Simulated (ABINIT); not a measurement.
Crystal: BaO.

```
CELL_PARAMETERS angstrom
0.00000 2.75000 2.75000
2.75000 0.00000 2.75000
2.75000 2.75000 0.00000
ATOMIC_POSITIONS crystal
Ba 0.00000 0.00000 0.00000
O 0.50000 0.50000 0.50000
```

Base run:

| Property | Result |
| --- | --- |
| Program | ABINIT 10.8.3 (patched build) |
| Functional | AM05 |
| Potentials or basis | JTH PAW PBE v2.0 |
| Cutoff | 762 eV |
| k mesh | 8 × 8 × 8 |
| Occupations | fermi-dirac, width 0.05 eV |
| Spin | no spin polarisation |

Its results: band gap on the k mesh 1.90 eV, direct; pressure 1.7 GPa.

**Question.** The run is repeated on the same cell with these changes: functional from AM05 to revPBE. What comes out?

**Answer.** Band gap on the k mesh 2.01 eV, direct; pressure 6.1 GPa.

revPBE binds less tightly than AM05, so the same cell stands under more pressure.

Caveats: this set's barium file shifts pressures by 1.5 GPa and gaps by 0.1 eV against other sets; the PAW data sets were made with another functional, which shifts forces and pressure a little; spin-orbit coupling is left out, which moves the levels of the heavy elements.

A k mesh can miss the band edges.

Wall-clock times with 2 atoms in the input: revPBE single point, 29 s; AM05 single point, 36 s. They ran on one thread of Intel Xeon Platinum 8488C (Sapphire Rapids). Launch command: `abinit run.abi > log 2>&1`. Each time covers all that its run computed. The hosts were shared with other jobs.
